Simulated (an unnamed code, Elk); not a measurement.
# CdAu: Fourier components of the all-electron density

```yaml
crystal:
  lattice:
    - [3.34000, 0.00000, 0.00000]
    - [0.00000, 3.34000, 0.00000]
    - [0.00000, 0.00000, 3.34000]
  atoms:
    - { symbol: Cd, position: [0.50000, 0.50000, 0.50000] }
    - { symbol: Au, position: [0.00000, 0.00000, 0.00000] }
```

Atom numbers follow the list: Cd1, Au2.

Conventional cell: a = 3.340 Å, b = 3.340 Å, c = 3.340 Å, α = 90.00°, β = 90.00°, γ = 90.00°. Around Cd (atom 1) lie 8 Au at 2.89 Å. Au (atom 2) is surrounded by 8 Cd at 2.89 Å.

The structure is an experimental refinement, used without relaxation. It was measured hot, at 673 K.

Spin–orbit coupling is left out, though it moves levels of the heavy atoms by tenths of an eV or more.

Method: DFT, PBE, all-electron APW+lo, Dirac cores, scalar-relativistic bands in Elk 11.2.3 with local patches.

Settings: a Γ-centred 9×9×9 k mesh, Fermi–Dirac smearing of 0.0272 eV, R·Kmax = 8 on the mean sphere radius, lmax = 10, no spin polarisation; the unnamed code's LAPW agrees with Elk's plain run of this crystal in finding no gap (where the two part, Elk's levels and gaps are left out).

|F| is in electrons for the cell listed above (2 atoms), for atoms at rest (no thermal factor, no anomalous dispersion); h k l refer to that cell's reciprocal vectors, one member of each set of equal d and |F|.

(1) List the first reflections with d and |F|.

(2) What is F(000)?

Results:

(1) 
```
  h k l  count   d (Å)  sin θ/λ (1/Å)  F modulus (e)
  1 0 0      6  3.3400          0.150          29.40
 1 -1 0     12  2.3617          0.212         104.19
  1 1 1      8  1.9283          0.259          26.91
  0 0 2      6  1.6700          0.299          92.59
  1 2 0     24  1.4937          0.335          25.38
 1 -2 1     24  1.3635          0.367          84.69
 0 2 -2     12  1.1809          0.423          78.75
  0 3 0      6  1.1133          0.449          23.15
 1 -2 2     24  1.1133          0.449          23.13
  3 1 0     24  1.0562          0.473          74.07
 1 -3 1     24  1.0070          0.497          22.20
2 -2 -2      8  0.9642          0.519          70.24
```

(2) The number of electrons in the cell, 127.

Wall time with 2 atoms in the input: unnamed code, 8.8 s on one thread (processor not recorded). Time covers all that its run computed. Some hosts were shared with other jobs. The unnamed code was a development build.
